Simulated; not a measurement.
**Li8Br7: nudged elastic band, vacancy jump**

Level of theory: DFT PBE, scalar-relativistic, plane waves, PAW. The runs took a 420 eV cutoff, a Γ-centred 4×4×4 mesh and Gaussian smearing (0.05 eV). No spin polarisation.

7 inner image(s), climbing immediate, force tolerance 0.05 eV/Å, at most 60 iterations, fixed cell. The cell carries a charge of +1 e on a uniform background, with no finite-size correction, so the barrier is rough in so small a cell.

The run took 8.5 min on 4 threads of Arm Neoverse V2 (shared host), peak memory 3.1 GiB.

Command:
```bash
dft run input.yaml --threads 4 --pin off --max-ram 9216MiB --backend cpu --events-out ev --progress --plain --runs-dir out
```

Input:
```yaml
crystal:
  lattice:
    - [0.0, 5.5105498438, -5.5105498438]
    - [5.5105498438, 5.5105498438, 0.0]
    - [5.5105498438, 0.0, -5.5105498438]
  atoms:
    - { symbol: Li, position: [-0.0184049024, 0.0184049024, 0.5184049024] }
    - { symbol: Li, position: [-0.0184049024, 0.4815950976, 0.5184049024] }
    - { symbol: Li, position: [0.5, 0.0, 0.5] }
    - { symbol: Li, position: [0.5184049024, 0.4815950976, 0.5184049024] }
    - { symbol: Li, position: [-0.0184049024, 0.0184049024, 0.9815950976] }
    - { symbol: Li, position: [0.0, 0.5, 1.0] }
    - { symbol: Li, position: [0.5184049024, 0.0184049024, 0.9815950976] }
    - { symbol: Li, position: [0.5184049024, 0.4815950976, 0.9815950976] }
    - { symbol: Br, position: [0.25, 0.25, 0.25] }
    - { symbol: Br, position: [0.75, 0.75, 0.25] }
    - { symbol: Br, position: [0.75, 0.25, 0.25] }
    - { symbol: Br, position: [0.25, 0.75, 0.75] }
    - { symbol: Br, position: [0.25, 0.25, 0.75] }
    - { symbol: Br, position: [0.75, 0.75, 0.75] }
    - { symbol: Br, position: [0.75, 0.25, 0.75] }
total_charge: 1
basis:
  ecutwfc: 420
kpoints:
  mp_grid: { grid: [4, 4, 4] }
hamiltonian:
  xc: pbe
scf:
  occupations: { method: gaussian, width: 0.05 }
output:
  forces: true
neb:
  images: 7
  f_tol: 0.05
  max_iterations: 60
  order_check: false
  final_atoms:
    - { symbol: Li, position: [-0.0184049077, -0.0184049077, 0.5184049077] }
    - { symbol: Li, position: [-0.0184049077, 0.5184049077, 0.5184049077] }
    - { symbol: Li, position: [0.5184049077, -0.0184049077, 0.5184049077] }
    - { symbol: Li, position: [0.5, 0.5, 0.5] }
    - { symbol: Li, position: [0.0, 0.0, 1.0] }
    - { symbol: Li, position: [-0.0184049077, 0.5184049077, 0.9815950923] }
    - { symbol: Li, position: [0.5184049077, -0.0184049077, 0.9815950923] }
    - { symbol: Li, position: [0.5184049077, 0.5184049077, 0.9815950923] }
    - { symbol: Br, position: [0.25, -0.25, 0.25] }
    - { symbol: Br, position: [0.75, 0.75, 0.25] }
    - { symbol: Br, position: [0.75, 0.25, 0.25] }
    - { symbol: Br, position: [0.25, 0.75, 0.75] }
    - { symbol: Br, position: [0.25, 0.25, 0.75] }
    - { symbol: Br, position: [0.75, 0.75, 0.75] }
    - { symbol: Br, position: [0.75, 0.25, 0.75] }
  climbing: immediate
```

Output (its end):
```
...
    - [5.5105498438, 0.0, -5.5105498438]
  atoms:
    - { symbol: Li, position: [-0.05118077571365234, 2.8416836939104684e-9, 0.551180771639097] }
    - { symbol: Li, position: [-0.03571265762216741, 0.49999999675894596, 0.5357126582467135] }
    - { symbol: Li, position: [0.496097233274063, -0.019490230879061488, 0.4960972397995584] }
    - { symbol: Li, position: [0.49609720156871423, 0.5272957689393298, 0.496097196056494] }
    - { symbol: Li, position: [0.003902773324911457, 0.019490229266724945, 1.003902761977561] }
    - { symbol: Li, position: [0.0039028062113479756, 0.4727042153292311, 1.0039028093483495] }
    - { symbol: Li, position: [0.5511807692590398, -9.77097125431925e-9, 0.9488192387621415] }
    - { symbol: Li, position: [0.5357126588851858, 0.5000000023778731, 0.9642873375023796] }
    - { symbol: Br, position: [0.24999999064202144, 4.326737124138447e-8, 0.2499999963656227] }
    - { symbol: Br, position: [0.7972283080551938, 0.7232248150298137, 0.2563221065804914] }
    - { symbol: Br, position: [0.7027717001113531, 0.27677518264468065, 0.24367788358358417] }
    - { symbol: Br, position: [0.2563221033745074, 0.7232248108513218, 0.7972283023119235] }
    - { symbol: Br, position: [0.2436778830609423, 0.27677518806985973, 0.7027716986467941] }
    - { symbol: Br, position: [0.7500000013080292, 0.7523318949639646, 0.7499999917707276] }
    - { symbol: Br, position: [0.75000000426051, 0.24766809030923242, 0.7500000074085627] }
```

The run converged.

Final band:

| image | s (Å) | ΔE (eV) |
| --- | --- | --- |
| 0 | 0.000 | 0.000 |
| 1 | 0.562 | 0.023 |
| 2 | 1.125 | 0.101 |
| 3 | 1.687 | 0.271 |
| 4 | 2.255 | 0.377 |
| 5 | 2.823 | 0.271 |
| 6 | 3.385 | 0.101 |
| 7 | 3.947 | 0.023 |
| 8 | 4.509 | 0.000 |

Highest image over the start 0.377 eV, over the end 0.377 eV. The order of the saddle wasn't checked, and a path that keeps a symmetry can read too high.

By iteration:

| iteration | largest band force component (eV/Å) | highest image (eV) |
| --- | --- | --- |
| 1 | 1.257 | 1.411 |
| 2 | 1.092 | 0.866 |
| 3 | 0.520 | 0.513 |
| 4 | 0.211 | 0.410 |
| 5 | 0.035 | 0.380 |
| 6 | 0.039 | 0.377 |

Images of the last band (Å, true forces in eV/Å):

```xyz
15
Lattice="0.000 5.511 -5.511 5.511 5.511 0.000 5.511 0.000 -5.511" Properties=species:S:1:pos:R:3:forces:R:3 pbc="T T T" image=0 dE_eV=0.0000
Li    2.958    0.000   -2.755    0.006    0.000    0.000
Li    5.511    2.552   -2.755    0.000   -0.006    0.000
Li    2.755    2.755   -5.511    0.000    0.000    0.000
Li    5.511    5.511   -5.713    0.000    0.000   -0.006
Li    5.511    0.000   -5.308    0.000    0.000    0.006
Li    8.266    2.755   -5.511    0.000    0.000    0.000
Li    5.511    2.958   -8.266    0.000    0.006    0.000
Li    8.063    5.511   -8.266   -0.006    0.000    0.000
Br    2.755    2.755   -2.755    0.000    0.000    0.000
Br    5.511    8.266   -5.511    0.000    0.000    0.000
Br    2.755    5.511   -5.511    0.000    0.000    0.000
Br    8.266    5.511   -5.511    0.000    0.000    0.000
Br    5.511    2.755   -5.511    0.000    0.000    0.000
Br    8.266    8.266   -8.266    0.000    0.000    0.000
Br    5.511    5.511   -8.266    0.000    0.000    0.000
15
Lattice="0.000 5.511 -5.511 5.511 5.511 0.000 5.511 0.000 -5.511" Properties=species:S:1:pos:R:3:forces:R:3 pbc="T T T" image=1 dE_eV=0.0228
Li    2.936   -0.069   -2.755   -0.007    0.001    0.000
Li    5.598    2.528   -2.755   -0.015   -0.006    0.000
Li    2.718    2.718   -5.434    0.004    0.004   -0.013
Li    5.538    5.538   -5.705   -0.014   -0.014   -0.007
Li    5.538    0.028   -5.316   -0.014   -0.014    0.007
Li    8.229    2.718   -5.588    0.004    0.004    0.013
Li    5.442    2.936   -8.266    0.001   -0.007    0.000
Li    8.039    5.598   -8.266   -0.006   -0.015    0.000
Br    2.453    2.453   -2.755    0.048    0.048    0.000
Br    5.472    8.304   -5.657   -0.003    0.001    0.013
Br    2.793    5.472   -5.364    0.001   -0.003   -0.013
Br    8.304    5.472   -5.657    0.001   -0.003    0.013
Br    5.472    2.793   -5.364   -0.003    0.001   -0.013
Br    8.301    8.301   -8.266   -0.001   -0.001    0.000
Br    5.482    5.482   -8.266    0.003    0.003    0.000
15
Lattice="0.000 5.511 -5.511 5.511 5.511 0.000 5.511 0.000 -5.511" Properties=species:S:1:pos:R:3:forces:R:3 pbc="T T T" image=2 dE_eV=0.1014
Li    2.949   -0.187   -2.755   -0.019    0.021    0.000
Li    5.682    2.528   -2.755   -0.020   -0.008    0.000
Li    2.677    2.677   -5.355    0.003    0.003    0.008
Li    5.581    5.581   -5.663   -0.023   -0.023   -0.035
Li    5.581    0.070   -5.358   -0.023   -0.023    0.035
Li    8.187    2.677   -5.666    0.003    0.003   -0.008
Li    5.323    2.949   -8.266    0.021   -0.019    0.000
Li    8.038    5.682   -8.266   -0.008   -0.020    0.000
Br    2.127    2.127   -2.755    0.142    0.142    0.000
Br    5.436    8.340   -5.754   -0.012   -0.009    0.032
Br    2.829    5.436   -5.268   -0.009   -0.012   -0.032
Br    8.340    5.436   -5.754   -0.009   -0.012    0.032
Br    5.436    2.829   -5.268   -0.012   -0.009   -0.032
Br    8.304    8.304   -8.266   -0.022   -0.022    0.000
Br    5.478    5.478   -8.266   -0.012   -0.012    0.000
15
Lattice="0.000 5.511 -5.511 5.511 5.511 0.000 5.511 0.000 -5.511" Properties=species:S:1:pos:R:3:forces:R:3 pbc="T T T" image=3 dE_eV=0.2706
Li    3.000   -0.262   -2.755   -0.018    0.000    0.000
Li    5.711    2.541   -2.755   -0.020   -0.014    0.000
Li    2.642    2.642   -5.381   -0.015   -0.015    0.055
Li    5.618    5.618   -5.572   -0.017   -0.017   -0.061
Li    5.618    0.107   -5.449   -0.017   -0.017    0.061
Li    8.152    2.642   -5.640   -0.015   -0.015   -0.055
Li    5.248    3.000   -8.266    0.000   -0.018    0.000
Li    8.051    5.711   -8.266   -0.014   -0.020    0.000
Br    1.760    1.760   -2.755    0.210    0.210    0.000
Br    5.415    8.364   -5.804   -0.028   -0.001    0.033
Br    2.853    5.415   -5.217   -0.001   -0.028   -0.033
Br    8.364    5.415   -5.804   -0.001   -0.028    0.033
Br    5.415    2.853   -5.217   -0.028   -0.001   -0.033
Br    8.295    8.295   -8.266   -0.043   -0.043    0.000
Br    5.484    5.484   -8.266    0.008    0.008    0.000
15
Lattice="0.000 5.511 -5.511 5.511 5.511 0.000 5.511 0.000 -5.511" Properties=species:S:1:pos:R:3:forces:R:3 pbc="T T T" image=4 dE_eV=0.3773
Li    3.037   -0.282   -2.755    0.003   -0.003    0.000
Li    5.707    2.558   -2.755    0.000    0.000    0.000
Li    2.626    2.626   -5.468   -0.007   -0.007   -0.005
Li    5.639    5.639   -5.468    0.007    0.007   -0.005
Li    5.639    0.129   -5.554    0.007    0.007    0.005
Li    8.137    2.626   -5.554   -0.007   -0.007    0.005
Li    5.229    3.037   -8.266   -0.003    0.003    0.000
Li    8.069    5.707   -8.266    0.000    0.000    0.000
Br    1.378    1.378   -2.755    0.000    0.000    0.000
Br    5.398    8.379   -5.806    0.006   -0.006   -0.005
Br    2.868    5.398   -5.215   -0.006    0.006    0.005
Br    8.379    5.398   -5.806   -0.006    0.006   -0.005
Br    5.398    2.868   -5.215    0.006   -0.006    0.005
Br    8.279    8.279   -8.266   -0.011   -0.011    0.000
Br    5.498    5.498   -8.266    0.011    0.011    0.000
15
Lattice="0.000 5.511 -5.511 5.511 5.511 0.000 5.511 0.000 -5.511" Properties=species:S:1:pos:R:3:forces:R:3 pbc="T T T" image=5 dE_eV=0.2706
Li    3.018   -0.245   -2.755    0.000    0.018    0.000
Li    5.725    2.555   -2.755    0.014    0.020    0.000
Li    2.648    2.648   -5.572    0.017    0.017   -0.061
Li    5.624    5.624   -5.381    0.015    0.015    0.055
Li    5.624    0.114   -5.640    0.015    0.015   -0.055
Li    8.159    2.648   -5.449    0.017    0.017    0.061
Li    5.265    3.018   -8.266    0.018    0.000    0.000
Li    8.066    5.725   -8.266    0.020    0.014    0.000
Br    0.996    0.996   -2.755   -0.210   -0.210    0.000
Br    5.413    8.361   -5.804    0.001    0.028    0.033
Br    2.851    5.413   -5.217    0.028    0.001   -0.033
Br    8.361    5.413   -5.804    0.028    0.001    0.033
Br    5.413    2.851   -5.217    0.001    0.028   -0.033
Br    8.292    8.292   -8.266   -0.008   -0.008    0.000
Br    5.482    5.482   -8.266    0.043    0.043    0.000
15
Lattice="0.000 5.511 -5.511 5.511 5.511 0.000 5.511 0.000 -5.511" Properties=species:S:1:pos:R:3:forces:R:3 pbc="T T T" image=6 dE_eV=0.1014
Li    2.943   -0.194   -2.755   -0.021    0.019    0.000
Li    5.738    2.584   -2.755    0.008    0.020    0.000
Li    2.685    2.685   -5.663    0.023    0.023   -0.035
Li    5.589    5.589   -5.355   -0.003   -0.003    0.008
Li    5.589    0.078   -5.666   -0.003   -0.003   -0.008
Li    8.196    2.685   -5.358    0.023    0.023    0.035
Li    5.317    2.943   -8.266    0.019   -0.021    0.000
Li    8.095    5.738   -8.266    0.020    0.008    0.000
Br    0.628    0.628   -2.755   -0.142   -0.142    0.000
Br    5.437    8.340   -5.754    0.009    0.012    0.032
Br    2.830    5.437   -5.268    0.012    0.009   -0.032
Br    8.340    5.437   -5.754    0.012    0.009    0.032
Br    5.437    2.830   -5.268    0.009    0.012   -0.032
Br    8.298    8.298   -8.266    0.012    0.012    0.000
Br    5.472    5.472   -8.266    0.022    0.022    0.000
15
Lattice="0.000 5.511 -5.511 5.511 5.511 0.000 5.511 0.000 -5.511" Properties=species:S:1:pos:R:3:forces:R:3 pbc="T T T" image=7 dE_eV=0.0228
Li    2.824   -0.180   -2.755   -0.001    0.007    0.000
Li    5.738    2.668   -2.755    0.006    0.015    0.000
Li    2.727    2.727   -5.705    0.014    0.014   -0.007
Li    5.548    5.548   -5.434   -0.004   -0.004   -0.013
Li    5.548    0.037   -5.588   -0.004   -0.004    0.013
Li    8.238    2.727   -5.316    0.014    0.014    0.007
Li    5.330    2.824   -8.266    0.007   -0.001    0.000
Li    8.179    5.738   -8.266    0.015    0.006    0.000
Br    0.303    0.303   -2.755   -0.048   -0.048    0.000
Br    5.473    8.305   -5.657   -0.001    0.003    0.013
Br    2.794    5.473   -5.364    0.003   -0.001   -0.013
Br    8.305    5.473   -5.657    0.003   -0.001    0.013
Br    5.473    2.794   -5.364   -0.001    0.003   -0.013
Br    8.295    8.295   -8.266   -0.003   -0.003    0.000
Br    5.475    5.475   -8.266    0.001    0.001    0.000
15
Lattice="0.000 5.511 -5.511 5.511 5.511 0.000 5.511 0.000 -5.511" Properties=species:S:1:pos:R:3:forces:R:3 pbc="T T T" image=8 dE_eV=0.0000
Li    2.755   -0.203   -2.755    0.000   -0.006    0.000
Li    5.713    2.755   -2.755    0.006    0.000    0.000
Li    2.755    2.755   -5.713    0.000    0.000   -0.006
Li    5.511    5.511   -5.511    0.000    0.000    0.000
Li    5.511    0.000   -5.511    0.000    0.000    0.000
Li    8.266    2.755   -5.308    0.000    0.000    0.006
Li    5.308    2.755   -8.266   -0.006    0.000    0.000
Li    8.266    5.713   -8.266    0.000    0.006    0.000
Br    0.000    0.000   -2.755    0.000    0.000    0.000
Br    5.511    8.266   -5.511    0.000    0.000    0.000
Br    2.755    5.511   -5.511    0.000    0.000    0.000
Br    8.266    5.511   -5.511    0.000    0.000    0.000
Br    5.511    2.755   -5.511    0.000    0.000    0.000
Br    8.266    8.266   -8.266    0.000    0.000    0.000
Br    5.511    5.511   -8.266    0.000    0.000    0.000
```